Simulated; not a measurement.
The system is MnAu.

```
CELL_PARAMETERS angstrom
3.18872 0.00000 0.00000
0.00000 3.18872 0.00000
0.00000 0.00000 3.30986
ATOMIC_POSITIONS crystal
Au 0.00000 0.00000 0.00000
Mn 0.50000 0.50000 0.50000
```

The cell comes from a database or a generator and needn't be the stable form of this composition.

Base run:

```yaml
Program: an electronic-structure code
Functional: PBE
Potentials_or_basis: built-in PAW
Cutoff: "420 eV (not typed: the program's choice for these potentials)"
k_mesh: 8 × 8 × 8
Occupations: fermi-dirac, width 0.05 eV
Spin: no spin polarisation
```

Its results: band gap on the k mesh none (metal or under the smearing width); pressure -19.2 GPa.

Problem. The run is repeated on the same cell with these changes: spin from no spin polarisation to collinear spin, random start. What comes out?

Solution. Band gap on the k mesh none (metal or under the smearing width); pressure -1.5 GPa; net moment 4.11 μB per cell; site moments Au +0.08; Mn +3.94 μB.

Time and hardware: of two timed runs behind this (PBE single point; inputs of 2 atoms), the shorter needed 1.4 s of wall time and the longer 4.2 s, on 2 threads of Arm Neoverse V2. The hosts were shared, and the program was a development build.
